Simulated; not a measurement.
A plane-wave DFT run (scalar-relativistic PAW potentials unless the input names others): input and command.

```yaml
crystal:
  lattice:
    - [2.9389940179, 0.0, 0.0]
    - [0.0, 4.5912476121, 0.0]
    - [0.0, 0.0, 25.3869879129]
  atoms:
    - { symbol: O, position: [0.5, 0.1955612562, 0.3348171917] }
    - { symbol: Ti, position: [0.0, 0.0, 0.3701845285] }
    - { symbol: O, position: [0.5, 0.8044387438, 0.4055518652] }
    - { symbol: O, position: [0.0, 0.3044387438, 0.4252424054] }
    - { symbol: Ti, position: [0.5, 0.5110884706, 0.4599572434] }
    - { symbol: O, position: [0.0, 0.6907263102, 0.4953190074] }
    - { symbol: O, position: [0.5, 0.1955711917, 0.5199378144] }
    - { symbol: Ti, position: [0.0, -0.0598935977, 0.5605674758] }
    - { symbol: O, position: [0.5, 0.742599858, 0.5883473946] }
    - { symbol: "N", position: [0.5, 0.246230957, 0.573751722], spin: 3.0 }
basis:
  ecutwfc: 420
kpoints:
  mp_grid: { grid: [9, 6, 1] }
hamiltonian:
  xc: pbesol
scf:
  occupations: { method: gaussian, width: 0.05 }
  max_iter: 1
output:
  forces: true
  eigenvalues: true
magnetization:
  spin_polarized: true
efield:
  axis: 3
  dipole_correction: true
  ramp_width: 0.04
```

```bash
dft run input.yaml --threads 2 --pin off --max-ram 5120MiB --backend cpu --events-out ev --progress --plain --runs-dir out
```

Abridged log:
```
Basis set: ecut = 420 eV, 6683 PW (Γ), exchange–correlation on 40×64×360 points (8 copies of the dense FFT grid, shifted against one another)
Bands: 50, of which v1, the nominal top of the filled ones, is band 39 counted from 1 (38 counted from 0)
Symmetry: 2 space group operations
k-points: 20 of 54 (time reversal used)
SCF iter   1: F=—  HF=-11183.429075 eV  |F-HF|=—  |Δ(HF+E_count)|=         —  Δρ=6.31e-2 (↑6.30e-2 ↓6.31e-2) dr2=4.99e1  dr2_m=2.01e0  M=1.000 μB ∫|m|=1.132 μB  β_m=0.45  ethr=3.10e-3  p= 0.000 e·Å  D=-9.24e-7 V/Å  ΔV_dip=0.00 eV  dr2_dipole=2.34e-2  V_vac-E_F(+/−)=7.41/7.41 eV  ⟨swp⟩=7.8  Hψ=22309  notcnv=0
Mixer restart at iter 1: flushing history
efield: sawtooth ramp at fractional position 0.9416 (placed from the atoms, in the widest stretch of the axis that holds none; the zero of the levels goes with the place), width 0.0400; the density the first Hamiltonian is built on has a dipole p =  0.000 e·Å; the dipole correction subtracts the counter field D = -9.24e-7 V/Å, which shifts the + side's vacuum level by +0.00 eV against the − side's; the planar-averaged density in the ramp window peaks in size at 2.3e-6 e/Å³
spin=Collinear: LDOS preconditioning applied to the charge; magnetization (m = ρ↑ − ρ↓) channel mixes plain (no charge-response kernel on spin).
WARN: efield: at this solve's end the planar-averaged density reaches -2.79e-5 e/Å³ inside the ramp window [0.9022, 0.0210] (bound 1e-5 e/Å³); by the running means of the window's planes the mean density over a ramp is at most 1.82e-5 e/Å³, which is held to the bound (the quickstart, § The vacuum guard, A window that rings); the window's nearer edge stands 7.97 Å from this solve's nearest atom along the axis. Its work functions, free energy, forces, stress, dipole, levels and responses can be off, and this figure does not tell by how much. A short vacuum, a low `basis.ecutwfc` or `basis.ecutrh ...
```

What is wrong with this input?

The fault is too few SCF iterations (scf.max_iter: not typed → 1, the first being the value of the sound run). Setting it back cures it. The log, from which this was withheld above, says: «Error: did not converge after 1 iterations: dr2 = 4.99e1 (threshold 1.00e-7), under the density mixer `broyden`, the choice of which `scf.mixing.algorithm: auto` left to the run (type `scf.mixing.algorithm: broyden` to keep it); raise `scf.max_iter`, which need not help a stalled SCF, or adjust the mixing (`scf.mixing`) or, under a smearing, its width (`scf.occupations.width` …» The run stopped without converging. A reference run on usual settings, whose relaxation ended at this geometry, converged, and the end of its own relaxation has largest force 4.217 eV/Å (on an atom or along a direction that it held fixed), gap on the mesh 0.51 eV.

Time: 6.3 s on 2 threads of Intel(R) Xeon(R) 6975P-C (Granite Rapids), on a shared host, peak memory 0.8 GiB.